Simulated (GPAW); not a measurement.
MnPt3:

```xyz
4
Lattice="3.9000 0.0000 0.0000 0.0000 3.9000 0.0000 0.0000 0.0000 3.9000" Properties=species:S:1:pos:R:3 pbc="T T T"
Pt    1.9500    1.9500    0.0000
Pt    1.9500    0.0000    1.9500
Pt    0.0000    1.9500    1.9500
Mn    0.0000    0.0000    0.0000
```

| Item | Value |
| --- | --- |
| Program | GPAW 26.7.0 |
| Task | single point |
| Functional | PBE |
| Potentials or basis | GPAW PAW data sets (gpaw-data 1.2.1) |
| Cutoff | 600 eV |
| Basis | pw |
| k mesh | 7 × 7 × 7 |
| Occupations | fermi-dirac, width 0.05 eV |
| Spin | collinear spin, ferromagnetic start |
| Starting moments | [0.0, 0.0, 0.0, 4.0] μB |

On this cell: pressure 4.8 GPa; largest force zero by symmetry; net moment 4.21 μB per cell; site moments Pt +0.15; Mn +3.65 μB; band gap on the k mesh none (metal or under the smearing width).

The same run follows on a disturbed copy (atoms moved at random, drawn with an rms of 0.05 Å):

```xyz
4
Lattice="3.9000 0.0000 0.0000 0.0000 3.9000 0.0000 0.0000 0.0000 3.9000" Properties=species:S:1:pos:R:3 pbc="T T T"
Pt    1.9698    1.9245    0.0136
Pt    1.9633   -0.0572    1.9650
Pt   -0.0231    1.9554    1.9807
Mn   -0.0026   -0.0211    0.0471
```

**Question.** What changes?

**Answer.** The energy (extrapolated to zero smearing) moves by +9.3 meV/atom; pressure 5.2 GPa; largest force 0.844 eV/Å; net moment 4.21 μB per cell; site moments Pt +0.15; Mn +3.65 μB; band gap on the k mesh none (metal or under the smearing width).

Forces on the atoms (eV/Å):
```
Pt  -0.407 -0.236  0.146
Pt  -0.344  0.732  0.097
Pt   0.619 -0.570 -0.071
Mn   0.131  0.074 -0.171
```

Stress tensor (GPa, compression positive):
```
 5.27 -0.26 -0.11
-0.26  5.13 -0.05
-0.11 -0.05  5.08
```

Of two timed runs behind this (PBE single point; inputs of 4 atoms), the shorter needed 1.9 min of wall time and the longer 4 min, on 1 to 4 threads or MPI ranks of Arm Neoverse V2 or Intel Xeon Platinum 8375C (Ice Lake). The hosts were shared with other jobs.
